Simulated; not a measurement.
## RbYbO$_{2}$: frozen-core PAW against all-electron methods

```xyz
4
Lattice="1.7050 0.9844 6.4133 -1.7050 0.9844 6.4133 0.0000 -1.9688 6.4133" Properties=species:S:1:pos:R:3 pbc="T T T"
Rb    0.0000    0.0000    0.0000
Yb    0.0000    0.0000    9.6200
O     0.0000    0.0000    4.2905
O     0.0000    0.0000   14.9495
```

Atom numbers follow the list: Rb1, Yb2, O3, O4.

The cell comes from COD entry 1528052, which wasn't checked; take it as a given geometry.

Semilocal functionals without a Hubbard term describe localised f shells poorly; where the shell is localised, the real material differs.

No spin–orbit coupling, which matters for the heavy atoms here.

Methods: DFT, PBE, PAW with the program's default frozen-core files, scalar-relativistic; DFT, PBE, all-electron PAW with datasets made for the crystal, scalar-relativistic.

For PAW: a Γ-centred 14×14×14 k mesh, Fermi–Dirac smearing of 0.05 eV, cutoff 420 eV, no spin polarisation. The crystal-made all-electron datasets (AE datasets) take a cutoff of 400 eV at this cell. The runs share mesh, smearing and spin set-up. Plane-wave (PAW) pressures include the program's estimate of the Pulay term.

Stress and pressure are positive in compression.

Levels count from the Fermi level.

```csv
quantity,PAW,AE datasets
pressure (GPa),6.19,6.21
stress xx (GPa),6.32,6.35
stress zz (GPa),5.92,5.94
"force on O3, z (eV/Å)",0.816,0.818
highest filled level at Γ (eV),-0.403,-0.409
lowest empty level at Γ (eV),0.111,0.112
highest filled level at L (eV),-0.112,-0.113
lowest empty level at L (eV),3.560,3.559
```

PAW's pressure differs from the AE datasets value by -0.03 GPa.

Run times: of two timed runs behind this (inputs of 4 atoms), the shorter needed 62 s of wall time and the longer 3.9 min, on one thread (processor not recorded). The program was a development build.
